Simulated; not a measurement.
## AlAs: frozen-core PAW against all-electron methods

```
Al As
1.0
    -0.05661    2.83040    2.83040
     2.83040   -0.05661    2.83040
     2.77379    2.77379    0.00000
Al As
1 1
Direct
  0.00000 0.00000 0.00000
  0.75000 0.75000 0.75000
```

Atoms are numbered in the order listed.

Conventional cell: a = 3.923 Å, b = 4.083 Å, c = 5.661 Å, α = 90.00°, β = 90.00°, γ = 90.00°. Around Al (atom 1) lie 4 As at 2.42 to 2.48 Å. As (atom 2) is surrounded by 4 Al at 2.42 to 2.48 Å.

The cell is COD entry 1540257, as deposited and not checked against the literature; nothing was relaxed. The listed cell was then made from it by scaling, straining or moving an atom.

Levels of theory: DFT, PBE, PAW with the program's default frozen-core files, scalar-relativistic; DFT, PBE, all-electron LAPW, scalar-relativistic.

For PAW: a Γ-centred 10×10×10 k mesh, Fermi–Dirac smearing of 0.05 eV, cutoff 420 eV, no spin polarisation. LAPW targets a basis error of 0.5 meV/atom. The runs share mesh, smearing and spin set-up. Plane-wave (PAW) pressures include the program's estimate of the Pulay term.

Stress and pressure are positive in compression.

The change that made this cell: xy engineering shear strain of -4 %.

PAW results:

```
              quantity     PAW
        pressure (GPa)    2.75
       stress xy (GPa)    3.16
force on Al1, z (eV/Å)   0.335
force on As2, z (eV/Å)  -0.335
         band gap (eV)   1.317
```

Problem. What does full-potential LAPW give for the same quantities?

Solution. 
```
              quantity    LAPW
        pressure (GPa)    2.73
       stress xy (GPa)    3.15
force on Al1, z (eV/Å)   0.335
force on As2, z (eV/Å)  -0.335
         band gap (eV)   1.317
```

Run times: of two timed runs behind this (inputs of 2 atoms), the shorter took 7.3 s of wall time and the longer 51 s, on one thread of Arm Neoverse V2. Launch command: `dft run input.yaml --threads 1 --pin off --max-ram 2048MiB --backend cpu --events-out ev --progress --plain --runs-dir out`. The hosts were shared with other jobs. The program was a development build.
